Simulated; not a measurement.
# CsS (Immm): zone-centre phonons and dielectric response

Perturbation theory with PBEsol in a PAW code on the PBEsol cell, ground state and force constants on a 6×6×6 mesh. The values are computed, spin-unpolarised, and not measurements.

It is orthorhombic, Immm (No. 71); conventional cell a = 5.119 Å, b = 7.250 Å, c = 8.802 Å, 40.83 Å³ an atom. Cs has 6 S at 3.44–3.49 Å; S has 1 S at 2.11 Å and 6 Cs at 3.44–3.49 Å.

```xyz
4
Lattice="-2.5594 3.6251 4.4008 2.5594 -3.6251 4.4008 2.5594 3.6251 -4.4008" Properties=species:S:1:pos:R:3 pbc="T T T"
Cs    0.0000    3.6251    2.3662
Cs    2.5594    0.0000    2.0346
S     0.0000    6.1959    0.0000
S     0.0000    1.0543    0.0000
```

Optical modes without the longitudinal term:
```
ω (cm⁻¹)  degeneracy  IR intensity, summed over the level ((D/Å)²/amu)
      49           1                                              0.00
      60           1                                              0.00
      66           1                                              0.00
     109           1                                              2.28
     110           1                                              0.00
     120           1                                              2.48
     123           1                                              2.93
     137           1                                              0.00
     485           1                                              0.00
```

All optical modes at Γ are real, from 49 to 485 cm⁻¹ without the longitudinal term; this says nothing of other wave vectors. The long-range field leaves the highest mode where it is. Of the real levels 3 are infrared active, the strongest at 123 cm⁻¹.

The electronic dielectric tensor ε∞ is 3.10, 3.35 and 3.13 along x, y and z. With the ions relaxed, ε⁰ is 5.6, 5.9 and 5.4 along x, y and z. Born charges, averaged over directions: Cs +1.20, S -1.20 e.

Wall time of the runs: PBE band structure (4 atoms), 7.7 s; PBE relaxation (4 atoms), 36 s; PBEsol relaxation (4 atoms), 45 s; PBEsol phonon run, 7.7 min. They ran on 2 threads (processor not recorded). Launch command: `dft run input.yaml --threads 2 --pin off --max-ram 2211MiB --backend cpu --events-out ev --progress --plain --runs-dir out`. The times give a sense of scale, and aren't a controlled comparison. The program was a development build.
